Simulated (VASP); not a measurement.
Here is a VASP 6.6.1 calculation.

The input INCAR:

```
SYSTEM = TlSbTe2
  PREC = Accurate
  ENCUT = 520
  EDIFF = 1E-6
  ISMEAR = 0
  SIGMA = 0.1
  LREAL = .False.
  LASPH = .True.
  NELM = 100
  ALGO = Fast
  ISIF = 2
  LWAVE = .False.
  LCHARG = .True.
  GGA = PE
  LELF = .True.
  LVHAR = .True.
  NBANDS = 23
```

KPOINTS

```
regular mesh
0
Gamma
  6 6 6
  0 0 0
```

POSCAR

```
TlSbTe2
1.0
    2.2124994778      1.2773871691      7.7676700000
   -2.2124994778      1.2773871691      7.7676700000
    0.0000000000     -2.5547743382      7.7676700000
Tl Sb Te
1 1 2
Direct
    0.0000000000      0.0000000000      0.0000000000
    0.5000000000      0.5000000000      0.5000000000
    0.2430000000      0.2430000000      0.2430000000
    0.7570000000      0.7570000000      0.7570000000
```

Potentials or basis: VASP PAW PBE potentials, release 64 (Tl_d, Sb, Te).

Run with:

```bash
$ cat potpaw_PBE.64/Tl_d/POTCAR potpaw_PBE.64/Sb/POTCAR potpaw_PBE.64/Te/POTCAR > POTCAR
$ mpirun -np 1 vasp_std > vasp.out
```

Question: Predict the largest force.

Answer: 0.302 eV/Å.

Question: What does it give for the band gap on the k mesh?

Answer: None (metal or under the smearing width).

Question: Estimate the pressure.

Answer: 1.3 GPa.

Stress tensor (GPa, compression positive):
```
1.50 0.00 0.00
0.00 1.50 0.00
0.00 0.00 1.00
```

The run has no spin-orbit coupling, so splittings on Sb, Te, Tl are missing.

The PBE single point behind this (4 atoms in its input) needed 3.2 min on one MPI rank of AMD EPYC 9R45 (Zen 5). The host was shared, so the time is rough.
